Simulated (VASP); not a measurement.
Set up this calculation in VASP 6.6.1, as the native input.

```yaml
Task: single point
Functional: PBE
Potentials_or_basis: VASP PAW PBE potentials, release 64 (Bi_d, Tl_d)
Cutoff: 520 eV
k_mesh: 6 × 6 × 8
Occupations: gaussian, width 0.011 eV
Spin: no spin polarisation
Further_INCAR_settings: ALGO = Normal; EDIFF = 1e-06; NBANDS = 28
```

The structure of TlBi2 lies in POSCAR:

```
TlBi2
1.0
    5.7086645028      0.0000000000      0.0000000000
   -2.8543322514      4.9438484811      0.0000000000
    0.0000000000      0.0000000000      3.3937555800
Bi Tl
2 1
Direct
    0.3333333333      0.6666666667      0.5000000000
    0.6666666667      0.3333333333      0.5000000000
    0.0000000000      0.0000000000      0.0000000000
```

The cell is a database's computed one.

One way to write it, as run:

INCAR

```
SYSTEM = TlBi2
ALGO     = Normal         ! electronic algorithm
EDIFF    = 1E-6           ! SCF threshold, eV
ENCUT    = 520            ! plane-wave cutoff, eV
GGA      = PE             ! functional
ISIF     = 2              ! what is computed and relaxed
ISMEAR   = 0              ! smearing method
LASPH    = .True.         ! aspherical terms in the spheres
LCHARG   = .False.        ! write CHGCAR
LREAL    = .False.        ! projectors in reciprocal space
LWAVE    = .False.        ! write WAVECAR
NBANDS   = 28             ! bands
NELM     = 80             ! most SCF steps
PREC     = Accurate       ! precision mode
SIGMA    = 0.011          ! smearing width, eV
```

KPOINTS

```
k-points
0
Gamma
  6 6 8
  0 0 0
```

Potentials or basis: VASP PAW PBE potentials, release 64 (Bi_d, Tl_d).

Command:

```console
$ cat potpaw_PBE.64/Bi_d/POTCAR potpaw_PBE.64/Tl_d/POTCAR > POTCAR
$ mpirun -np 1 vasp_std > vasp.out
```

Results of the run:

* Pressure: 0.7 GPa
* Band gap on the k mesh: none (metal or under the smearing width)

Caveat: spin-orbit coupling is left out, which moves the levels of the heavy elements.

Run time: 54 s on 1 thread of Intel(R) Xeon(R) Platinum 8488C (Sapphire Rapids) (shared host), peak memory 0.25 GiB.
